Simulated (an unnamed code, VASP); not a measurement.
## Two plane-wave programs on RbCl

```
CELL_PARAMETERS angstrom
3.88278 0.00000 0.00000
0.00000 3.88278 0.00000
0.00000 0.00000 3.88278
ATOMIC_POSITIONS crystal
Rb 0.00000 0.00000 0.00000
Cl 0.50000 0.50000 0.50000
```

Measurements of this composition are mostly on another form, of space group No. 225.

Alike in both runs: task single point; functional HSE06; k mesh 4 × 4 × 4; occupations fermi-dirac, width 0.025 eV; non-collinear spin, spin-orbit coupling.

|  | VASP | unnamed code |
| --- | --- | --- |
| version | VASP 6.6.1 | unnamed code |
| potentials or method | VASP PAW PBE potentials, release 64 (Rb_sv, Cl) | unnamed-code PAW |
| plane-wave cutoff (eV) | 520 | 420 |
| valence electrons in the cell | 16 | 16 |

VASP gave:

* gap on the k mesh at the Fermi level (eV): 6.51
* least direct gap on the mesh (eV): 6.56
* pressure (GPa): 1.4
* net moment per atom (μB): 0.00

Estimate the unnamed code's values.

gap on the k mesh at the Fermi level (eV): 6.51; least direct gap on the mesh (eV): 6.55; pressure (GPa): 1.4; net moment per atom (μB): 0.00.

Caveats: the k mesh is coarse (spacing up to 0.40 Å⁻¹), so the values aren't converged, least of all with exact exchange (VASP); the PAW data sets were made with another functional, which shifts forces and pressure a little (VASP); the PAW data sets come from PBE, with cores solved anew for the run's functional, which leaves a small shift of forces and pressure (unnamed code); the thresholds are loose for stress (unnamed code).

How long it took:

- unnamed code: 38 s of wall time on 1 thread of an Intel Xeon 6975P-C (Granite Rapids), started by `dft run input.yaml --threads 1 --pin off --max-ram 2560MiB --backend cpu --events-out ev --progress --plain --runs-dir out`.

Each run was timed once on a shared host, so it is rough. A run may also have computed things that aren't shown. The unnamed code was a development build. These times show the scale of the cost.
